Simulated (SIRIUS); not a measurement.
# TiSi (Cmmm) in SIRIUS: notebook

One crystal, TiSi, is run at these levels: PW91, AM05; tasks: single point.

Everything below comes from runs of SIRIUS 7.10.0. Logs are shortened: lines on timing, memory, paths and dates and some standing lists are left out, and cuts for length are marked. The log counts tension as positive stress, the text compression.

### Step 1. Starting point

The structure is orthorhombic, space group Cmmm (No. 65). The conventional cell has a = 3.632 Å, b = 4.235 Å, c = 3.804 Å, α = 90.00°, β = 90.00°, γ = 90.00°. Ti (site symmetry mmm) is surrounded by 8 Si at 2.63 to 2.85 Å and 4 Ti at 2.79 Å. Si (site symmetry mmm) is surrounded by 8 Ti at 2.63 to 2.85 Å and 4 Si at 2.79 Å.

The cell comes from a database or a generator and needn't be the stable form of this composition.

### Step 2. Single point, PW91

sirius.json

```json
{
  "control": {
    "processing_unit": "cpu",
    "verbosity": 2,
    "num_bands_to_print": 15,
    "print_forces": true,
    "print_stress": true
  },
  "parameters": {
    "electronic_structure_method": "pseudopotential",
    "xc_functionals": ["XC_GGA_X_PW91", "XC_GGA_C_PW91"],
    "gk_cutoff": 9.2,
    "pw_cutoff": 18.4,
    "ngridk": [7, 7, 5],
    "shiftk": [0, 0, 0],
    "smearing": "fermi_dirac",
    "smearing_width": 0.0018374661,
    "num_bands": 15,
    "num_mag_dims": 0,
    "num_dft_iter": 100,
    "energy_tol": 1e-08,
    "density_tol": 1e-06
  },
  "iterative_solver": {
    "type": "davidson",
    "min_tolerance": 1e-09,
    "tolerance_scale": [0.1, 0.25]
  },
  "mixer": {
    "type": "anderson",
    "beta": 0.7,
    "max_history": 8
  },
  "settings": {
    "tol_ne": 1e-10,
    "pseudo_grid_cutoff": 6.5
  },
  "unit_cell": {
    "lattice_vectors": [
      [3.432079013571, -4.001729394935, 0.0],
      [3.432079013571, 4.001729394935, 0.0],
      [0.0, 0.0, 7.188393456152]
    ],
    "atom_coordinate_units": "lattice",
    "atom_types": ["Ti", "Si"],
    "atom_files": {
      "Si": "Si.json",
      "Ti": "Ti.json"
    },
    "atoms": {
      "Ti": [
        [0.5, 0.5, 0.0]
      ],
      "Si": [
        [0.0, 0.0, 0.5]
      ]
    }
  }
}
```

Potentials or basis: PseudoDojo 0.4.1 PBE standard (scalar relativistic).

The run is started by

```sh
$ upf_to_json Si.upf
$ upf_to_json Ti.upf
$ OMP_NUM_THREADS=1 sirius.scf --input=sirius.json --output=out.json --task=0
```

The log of the run:

```text
[info] SIRIUS version : 7.10.0
[info] number of MPI ranks           : 1
[info] MPI grid                      : 1 1
[info] maximum number of OMP threads : 1
[fft] FFT context for density and potential
[fft] =====================================
[fft]   comm size                             : 1
[fft]   plane wave cutoff                     : 18.4
[fft]   grid size                             : 36 36 45   total : 58320
[fft]   grid limits                           : -17 18   -17 18   -22 22
[fft]   number of G-vectors within the cutoff : 10383
[fft]   local number of G-vectors             : 10383
[fft]   number of G-shells                    : 2880
[fft] FFT context for coarse grid
[fft] =====================================
[fft]   comm size                             : 1
[fft]   plane wave cutoff                     : 18.4
[fft]   grid size                             : 36 36 45   total : 58320
[fft]   grid limits                           : -17 18   -17 18   -22 22
[fft]   number of G-vectors within the cutoff : 10383
[fft]   local number of G-vectors             : 10383
[fft]   number of G-shells                    : 2880
[unit cell] lattice vectors
[unit cell]   a1 :       3.4320790136     -4.0017293949      0.0000000000
[unit cell]   a2 :       3.4320790136      4.0017293949      0.0000000000
[unit cell]   a3 :       0.0000000000      0.0000000000      7.1883934562
[unit cell] reciprocal lattice vectors
[unit cell]   b1 :       0.9153614008     -0.7850587442      0.0000000000
[unit cell]   b2 :       0.9153614008      0.7850587442     -0.0000000000
[unit cell]   b3 :      -0.0000000000      0.0000000000      0.8740736502
[unit cell] unit cell volume :       197.45440685 [a.u.^3]
[unit cell] 1/sqrt(omega)    :         0.07116502
[unit cell] MT volume        :         0.00000000 ( 0.00%)
[unit cell] IT volume        :       197.45440685 (100.00%)
[unit cell] number of atom types : 2
[unit cell] type id : 0 symbol : Ti mt_radius :  15.850000 num_atoms : 1
[unit cell] type id : 1 symbol : Si mt_radius :  15.090000 num_atoms : 1
[unit cell] total number of atoms : 2
[unit cell] number of symmetry classes : 2
[unit cell] number of PAW atoms : 0
[unit cell] atom id  type id  class id             position                      vector_field
[unit cell] ------------------------------------------------------------------------------------------
[unit cell]      0        0        0      0.50000   0.50000   0.00000      0.00000   0.00000   0.00000
[unit cell]      1        1        1      0.00000   0.00000   0.50000      0.00000   0.00000   0.00000
[unit cell] atom id         position (Cartesian, a.u.)
[unit cell] ---------------------------------------------
[unit cell]      0       3.432079    0.000000    0.000000
[unit cell]      1       0.000000    0.000000    3.594197
[unit cell] class id : 0 atom id : 0
[unit cell] class id : 1 atom id : 1
[unit cell] minimum bond length:     4.969650
[unit cell] total number of pseudo wave-functions: 14
[sym] space group number   : 65
[sym] international symbol : Cmmm
[sym] Hall symbol          : -C 2 2
[sym] space group transformation matrix :
[sym]   0.5000  0.5000  0.0000
[sym]  -0.5000  0.5000  0.0000
[sym]   0.0000  0.0000  1.0000
[sym] space group origin shift :
[sym]   0.0000  0.0000  0.0000
[... 212 lines left out ...]
[find] Hartree energy of density residual : 9.096998405010e-06
[find] | SCF iteration   3 out of 100|
[diagonalize] iterative solver tolerance (occupied, empty): 4.41519e-05 4.41519e-05
[diagonalize] average number of iterations: 3.02083
[find] Total energy                   :     -63.66719646 (Ha),    -127.33439293 (Ry)
[find] Free energy (E-TS)             :     -63.66742598 (Ha),    -127.33485197 (Ry)
[find] band gap (eV)                  :       0.00000000
[find] Efermi                         :       0.49082964
[find] iteration : 3, RMS : 4.736254507000e-04, energy difference : -2.666581249144e-05
[find] Hartree energy of density residual : 1.126720673520e-04
[find] | SCF iteration   4 out of 100|
[diagonalize] iterative solver tolerance (occupied, empty): 1.1038e-05 1.1038e-05
[... 38 lines left out ...]
[find] Free energy (E-TS)             :     -63.66746451 (Ha),    -127.33492901 (Ry)
[find] band gap (eV)                  :       0.00000000
[find] Efermi                         :       0.49189473
[find] iteration : 8, RMS : 1.025608602564e-06, energy difference : -1.961672069228e-08
[find] Hartree energy of density residual : 1.639376621328e-10
[find] | SCF iteration   9 out of 100|
[diagonalize] iterative solver tolerance (occupied, empty): 9.80497e-09 9.80497e-09
[diagonalize] average number of iterations: 3.0625
[find] Total energy                   :     -63.66723690 (Ha),    -127.33447379 (Ry)
[find] Free energy (E-TS)             :     -63.66746451 (Ha),    -127.33492902 (Ry)
[find] band gap (eV)                  :       0.00000000
[find] Efermi                         :       0.49189061
[find] iteration : 9, RMS : 5.327645760623e-07, energy difference : -2.433651502542e-09
[find] Hartree energy of density residual : 5.736748458610e-11
[find] bands are converged : true
[find] iterative solver converged : false
[find] +------------------------------+
[find] | SCF iteration  10 out of 100|
[find] +------------------------------+
[diagonalize] iterative solver tolerance (occupied, empty): 2.45124e-09 2.45124e-09
[diagonalize] average number of iterations: 2.29167
[diagonalize] Lowest band energies
[diagonalize] ik:    0   -1.591365   -0.724750   -0.709352   -0.706380    0.060785    0.404142    0.430032    0.449876    0.552794    0.577443    0.598719    0.680618    0.710370    0.725124    0.801738
[diagonalize] ik:    1   -1.590884   -0.724259   -0.712186   -0.707227    0.075751    0.414832    0.420369    0.447019    0.564712    0.581736    0.583405    0.612433    0.713072    0.727175    0.854323
[diagonalize] ik:    2   -1.589796   -0.723149   -0.720536   -0.706958    0.119129    0.384661    0.401693    0.444646    0.561288    0.573782    0.583574    0.614957    0.713746    0.748106    0.865231
[diagonalize] ik:    3   -1.588919   -0.727262   -0.722255   -0.706535    0.185300    0.289280    0.388500    0.459086    0.553215    0.576894    0.628972    0.668623    0.683565    0.771679    0.788442
[diagonalize] ik:    4   -1.590381   -0.723733   -0.713129   -0.710265    0.094974    0.411304    0.422772    0.439205    0.553243    0.579259    0.612895    0.615865    0.617126    0.729059    0.957941
[diagonalize] ...
[diagonalize] ik:   43   -1.587404   -0.725339   -0.721775   -0.718036    0.248564    0.331245    0.373215    0.473071    0.510906    0.561632    0.577893    0.607862    0.651193    0.711692    0.793805
[diagonalize] ik:   44   -1.587442   -0.725147   -0.721871   -0.717655    0.227489    0.359527    0.364262    0.502805    0.509272    0.546015    0.578604    0.594963    0.665007    0.724039    0.763447
[diagonalize] ik:   45   -1.588299   -0.722830   -0.719125   -0.717793    0.182094    0.344081    0.412728    0.501029    0.531699    0.536677    0.564130    0.585084    0.674530    0.776705    0.824524
[diagonalize] ik:   46   -1.586605   -0.725641   -0.722702   -0.720976    0.307184    0.323752    0.360646    0.427654    0.546002    0.552137    0.598722    0.637171    0.646582    0.692641    0.726735
[diagonalize] ik:   47   -1.586622   -0.725702   -0.722386   -0.721019    0.274268    0.350781    0.375997    0.431180    0.528047    0.560892    0.607649    0.615645    0.654231    0.673474    0.750737
[find] Charges and magnetic moments
[find] --------------------------------------------------------------------------------
[find] total charge          : 16.000000
[find] Energy
[find] --------------------------------------------------------------------------------
[find] valence_eval_sum               :      -4.72007553
[find] <rho|V^{XC}>                   :     -11.51324033
[find] <rho|E^{XC}>                   :     -10.40638161
[find] <mag|B^{XC}>                   :       0.00000000
[find] <rho|V^{H}>                    :      30.03268575
[find] one-electron contribution      :     -23.23952095 (Ha),     -46.47904190 (Ry)
[find] hartree contribution           :      15.01634288
[find] xc contribution                :     -10.40638161
[find] ewald contribution             :     -45.03767085
[find] PAW contribution               :       0.00000000
[find] smearing (-TS)                 :      -0.00022761
[find] SCF correction                 :      -0.00000636
[find] Total energy                   :     -63.66723690 (Ha),    -127.33447380 (Ry)
[find] Free energy (E-TS)             :     -63.66746451 (Ha),    -127.33492903 (Ry)
[find] band gap (eV)                  :       0.00000000
[find] Efermi                         :       0.49189140
[find] iteration : 10, RMS : 8.395470120042e-08, energy difference : -1.548329464640e-09
[find] Hartree energy of density residual : 6.346538891032e-13
[find] bands are converged : true
[find] iterative solver converged : true
[find] converged after 11 SCF iterations!
[find] Charges and magnetic moments
[find] --------------------------------------------------------------------------------
[find] total charge          : 16.000000
[find] Energy
[find] --------------------------------------------------------------------------------
[find] valence_eval_sum               :      -4.72007553
[find] <rho|V^{XC}>                   :     -11.51324033
[find] <rho|E^{XC}>                   :     -10.40638161
[find] <mag|B^{XC}>                   :       0.00000000
[find] <rho|V^{H}>                    :      30.03268575
[find] one-electron contribution      :     -23.23952095 (Ha),     -46.47904190 (Ry)
[find] hartree contribution           :      15.01634288
[find] xc contribution                :     -10.40638161
[find] ewald contribution             :     -45.03767085
[find] PAW contribution               :       0.00000000
[find] smearing (-TS)                 :      -0.00022761
[find] SCF correction                 :      -0.00000636
[find] Total energy                   :     -63.66723690 (Ha),    -127.33447380 (Ry)
[find] Free energy (E-TS)             :     -63.66746451 (Ha),    -127.33492903 (Ry)
[find] band gap (eV)                  :       0.00000000
[find] Efermi                         :       0.49189140
[ground_state] === stress tensor components [kbar] ===
[ground_state] === stress_kin ===
[ground_state] -25250.537236   -0.000000    0.000000
[ground_state]    -0.000000-25305.267542    0.000000
[ground_state]     0.000000    0.000000-24741.453213
[ground_state] === stress_har ===
[ground_state] -9583.308828   -0.000000    0.000000
[ground_state]    -0.000000-10067.269324    0.000000
[ground_state]     0.000000    0.000000-2724.004898
[ground_state] === stress_ewald ===
[ground_state] 19847.121696    0.000000    0.000000
[ground_state]     0.00000019676.819324    0.000000
[ground_state]     0.000000    0.00000027582.884858
[ground_state] === stress_vloc ===
[ground_state] 13513.929415    0.000000    0.000000
[ground_state]     0.00000014135.226042    0.000000
[ground_state]     0.000000    0.000000-1315.968691
[ground_state] === stress_xc ===
[ground_state]  1827.788668    0.000000    0.000000
[ground_state]     0.000000 1829.141908    0.000000
[ground_state]     0.000000    0.000000 1832.109488
[ground_state] === stress_core ===
[ground_state]  2825.555800    0.000000    0.000000
[ground_state]     0.000000 2817.357641    0.000000
[ground_state]     0.000000    0.000000 2829.798245
[ground_state] === stress_nonloc ===
[ground_state] -3195.727825   -0.000000    0.000000
[ground_state]    -0.000000-3072.797412    0.000000
[ground_state]     0.000000    0.000000-3471.221648
[ground_state] === stress_us_nl ===
[ground_state] -3195.727825   -0.000000    0.000000
[ground_state]    -0.000000-3072.797412    0.000000
[ground_state]     0.000000    0.000000-3471.221648
[ground_state] === stress_total ===
[ground_state]   -15.178310   -0.000000    0.000000
[ground_state]    -0.000000   13.210636    0.000000
[ground_state]     0.000000    0.000000   -7.855859
[ground_state] ==== total Forces in Ha/bohr =====
[ground_state] atom:    0, force:       0.0000000      0.0000000      0.0000000
[... 14 lines left out ...]
[ground_state] atom:    0, force:       0.0000000      0.0000000      0.0000000
[ground_state] atom:    1, force:       0.0000000      0.0000000      0.0000000
[~DFT_ground_state] local op. applied: 18420
[~DFT_ground_state] evp. work count: 5006.32
[~DFT_ground_state] number of iterative solver steps: 1574
```

Wall time 29 s (1 thread of Arm Neoverse V2, shared host); peak memory 0.42 GiB.

Results:

| Item | Value |
| --- | --- |
| Free energy | -1732.4800 eV |
| Pressure | 0.3 GPa |
| Band gap on the k mesh | none (metal or under the smearing width) |

Caveat: the potentials were made for another functional, which shifts forces and pressure.

### Step 3. Single point, AM05

sirius.json, as its differences from that of step 2:

```diff
@@ -10,3 +10,3 @@
     "electronic_structure_method": "pseudopotential",
-    "xc_functionals": ["XC_GGA_X_PW91", "XC_GGA_C_PW91"],
+    "xc_functionals": ["XC_GGA_X_AM05", "XC_GGA_C_AM05"],
     "gk_cutoff": 9.2,
```

Potentials or basis: PseudoDojo 0.4.1 PBE standard (scalar relativistic).

The run is started by

```sh
$ upf_to_json Si.upf
$ upf_to_json Ti.upf
$ OMP_NUM_THREADS=1 sirius.scf --input=sirius.json --output=out.json --task=0
```

Run time: 30 s. Hardware: 1 thread of Arm Neoverse V2, shared host; peak memory 0.42 GiB.

The run converged. Its results:

```
Free energy            : -1727.6276 eV
Pressure               : -4.9 GPa
Band gap on the k mesh : none (metal or under the smearing width)
```

Stress tensor (GPa, compression positive):
```
-3.50  0.00  0.00
 0.00 -6.68  0.00
 0.00  0.00 -4.41
```

Caveat: the potentials were made for another functional, which shifts forces and pressure.
